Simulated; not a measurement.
H3ClO: energy from the work of forces and stress

```
H Cl O
1.0
     2.39093    1.38041    3.48319
    -2.39093    1.38041    3.48319
     0.00000   -2.76081    3.48319
H Cl O
3 1 1
Direct
  0.64837 0.29677 0.29677
  0.29677 0.64837 0.29677
  0.29677 0.29677 0.64837
  0.01532 0.01532 0.01532
  0.44679 0.44679 0.44679
```

Computed with DFT PBE, scalar-relativistic, plane waves, PAW.

Plane waves to 420 eV, a k mesh through Γ of 6×6×6 on the computed 5-atom cell and Gaussian smearing (0.02 eV); no spin polarisation.

At the start the stress (GPa, compression positive, xx yy zz yz xz xy) is 0.03 0.03 0.23 0.00 0.00 0.00 and the forces (eV/Å) are H1 (-0.04, -0.02, -0.02); H2 (0.04, -0.02, -0.02); H3 (0.00, 0.05, -0.02); Cl4 (0.00, 0.00, 0.00); O5 (0.00, 0.00, 0.06). Each variant moves atoms by u and then strains the cell by ε, so an atom ends at (r + u)(1 + ε); shears are tensor components, each standing twice in ε. The starting volume is 68.98 Å³.

Variant 1: strain (xx yy zz yz xz xy, %) -0.33 -0.33 -6.33 0.00 0.00 0.00, moves (Å) H1 (-0.106, -0.061, 0.012); H2 (0.106, -0.061, 0.012); H3 (0.000, 0.122, 0.012); Cl4 (0.000, 0.000, -0.384); O5 (0.000, 0.000, 0.347). There the stress is -1.28 -1.28 -7.85 0.00 0.00 0.00 GPa and the forces (eV/Å) are H1 (0.73, 0.42, 1.37); H2 (-0.73, 0.42, 1.37); H3 (0.00, -0.84, 1.37); Cl4 (0.00, 0.00, 0.69); O5 (0.00, 0.00, -4.81).

Variant 2: strain (xx yy zz yz xz xy, %) 3.36 3.36 4.86 0.00 0.00 0.00, moves (Å) H1 (0.015, 0.009, -0.022); H2 (-0.015, 0.009, -0.022); H3 (0.000, -0.017, -0.022); Cl4 (0.000, 0.000, 0.035); O5 (0.000, 0.000, 0.031). There the stress is -7.39 -7.39 -2.18 0.00 0.00 0.00 GPa and the forces (eV/Å) are H1 (-1.27, -0.74, 0.65); H2 (1.27, -0.74, 0.65); H3 (0.00, 1.47, 0.65); Cl4 (0.00, 0.00, 0.22); O5 (0.00, 0.00, -2.16).

Variant 3: no strain, moves (Å) O5 (0.032, 0.032, 0.003). There the stress is 1.64 -1.45 0.30 -1.45 -1.61 1.59 GPa and the forces (eV/Å) are H1 (0.85, 0.56, -0.48); H2 (0.42, 0.08, 0.10); H3 (0.22, 0.65, 0.24); Cl4 (0.18, 0.18, 0.00); O5 (-1.67, -1.48, 0.15).

Variant 4: no strain, moves (Å) Cl4 (0.358, 0.031, -0.107). There the stress is 1.01 0.40 0.84 -1.09 3.36 -4.55 GPa and the forces (eV/Å) are H1 (-0.70, -0.55, 0.19); H2 (-0.33, 0.45, -0.27); H3 (0.37, 0.19, -0.01); Cl4 (-1.19, 0.33, -0.16); O5 (1.84, -0.43, 0.25).

Question: Estimate each change of free energy from forces and stresses by the trapezoid rule along the path (r + tu)(1 + tε), t from 0 to 1, and compare with the computed change.

Answer: The derivative of the energy along the path is −F·u(1 + tε) for the atoms and −V σ(1 + tε)⁻¹ : ε for the cell, with F, σ and V taken at t (σ positive in compression; 1 eV/Å³ = 160.2 GPa). Averaging t = 0 and t = 1 gives, in meV per atom:
```tsv
variant	work on atoms	work on cell	sum	computed
1	203.5	-20.9	182.5	169.0
2	18.3	27.5	45.8	48.0
3	9.9	0.0	9.9	9.8
4	39.7	0.0	39.7	42.5
```

The rule is exact for a quadratic energy surface and overshoots a term ct³ by c/2, so the difference between the last two columns measures the net anharmonic part along the path (terms of opposite sign can cancel, and the finite basis adds a little): 2 to 8 % here.

Each cell of H3ClO holds layers, chains or molecules, and where no dispersion correction was added their binding is poorly described.

Time and hardware: 5 timed runs behind this (PBE single point; inputs of 5 atoms) took 2.7 to 14 s of wall time each (median 5.6 s), on one thread (processor not recorded). The program was a development build.
